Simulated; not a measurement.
The system is VO2.

```
CELL_PARAMETERS angstrom
2.51207 -1.53360 0.00000
2.51207 1.53360 0.00000
-1.55291 0.00000 4.80323
ATOMIC_POSITIONS crystal
V 0.00000 0.00000 0.00000
O 0.26167 0.26167 0.79892
O 0.73833 0.73833 0.20108
```

The cell comes from a database or a generator and needn't be the stable form of this composition.

Base run:

| Property | Result |
| --- | --- |
| Program | unnamed code |
| Functional | RPBE |
| Potentials or basis | built-in PAW |
| Cutoff | 420 eV (not typed: the program's choice for these potentials) |
| k mesh | 10 × 10 × 6 |
| Occupations | gaussian, width 0.02 eV |
| Spin | collinear spin, ferromagnetic start |
| Starting moments | [2.0, 0.0, 0.0] μB |

Its results: band gap on the k mesh none (metal or under the smearing width); pressure -3.1 GPa; net moment 1.00 μB per cell; site moments V +0.83; O -0.05 μB; largest force 0.319 eV/Å.

Task: The run is repeated on the same cell with these changes: functional from RPBE to PBEsol. What comes out?

Result: Band gap on the k mesh none (metal or under the smearing width); pressure -13.1 GPa; net moment 1.00 μB per cell; site moments V +0.81; O -0.04 μB; largest force 0.783 eV/Å.

PBEsol binds more tightly than RPBE, so the same cell stands under less pressure.

Caveats: semilocal functionals often make such compounds metallic where correlation or magnetic order opens a gap, which also shifts bond lengths; the PAW data sets come from PBE, with cores solved anew for the run's functional, which leaves a small shift of forces and pressure.

Wall time of the runs with 3 atoms in the input: PBEsol single point, 22 s; RPBE single point, 31 s. They ran on 2 threads of Intel Xeon at 2.5 GHz (Skylake/Cascade Lake). Launch command: `dft run input.yaml --threads 2 --pin off --max-ram 5632MiB --backend cpu --events-out ev --progress --plain --runs-dir out`. This isn't a like-for-like benchmark. The hosts were shared, so the times are rough. The program was a development build.
